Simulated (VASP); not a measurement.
Write the native input for VASP 6.6.1 that does the following.

```yaml
Task: single point
Functional: RPBE
Potentials_or_basis: VASP PAW PBE potentials, release 64 (Lu_3, Cs_sv, S), 4f in core
Cutoff: 520 eV
k_mesh: 8 × 8 × 8
Occupations: gaussian, width 0.1 eV
Spin: no spin polarisation
Further_INCAR_settings: ALGO = Normal; EDIFF = 1e-07
```

The structure of CsLuS2 lies in POSCAR:

```
CsLuS2
1.0
    1.9940152158      1.1512452216      8.0451293229
   -1.9940152158      1.1512452216      8.0451293229
    0.0000000000     -2.3024904432      8.0451293229
Lu Cs S
1 1 2
Cartesian
    0.0000000000      0.0000000000     12.0676939843
    0.0000000000      0.0000000000      0.0000000000
    0.0000000000      0.0000000000      5.4525888926
    0.0000000000      0.0000000000     18.6827990761
```

The cell comes from a database or a generator and needn't be the stable form of this composition.

One way to write it, as run:

INCAR

```
SYSTEM = CsLuS2
PREC = Accurate
ENCUT = 520
EDIFF = 1E-7
ISMEAR = 0
SIGMA = 0.1
LREAL = .FALSE.
LASPH = .TRUE.
NELM = 60
ALGO = Normal
ISIF = 2
LWAVE = .FALSE.
LCHARG = .FALSE.
GGA = RP
```

KPOINTS

```
regular mesh
0
G
  8 8 8
  0 0 0
```

Potentials or basis: VASP PAW PBE potentials, release 64 (Lu_3, Cs_sv, S), 4f in core.

The run is started by

```sh
$ cat potpaw_PBE.64/Lu_3/POTCAR potpaw_PBE.64/Cs_sv/POTCAR potpaw_PBE.64/S/POTCAR > POTCAR
$ mpirun -np 1 vasp_std > vasp.out
```

It gave:

The pressure is 2.9 GPa. The largest force is 0.172 eV/Å. The band gap on the k mesh is 2.25 eV, indirect (least direct gap 2.92 eV).

Caveat: the PAW data sets were made with another functional, which shifts forces and pressure a little; spin-orbit coupling is left out, which moves the levels of the heavy elements.

It took 7.4 min on 1 thread of Intel(R) Xeon(R) Platinum 8488C (Sapphire Rapids), with other jobs on the host, peak memory 0.64 GiB.
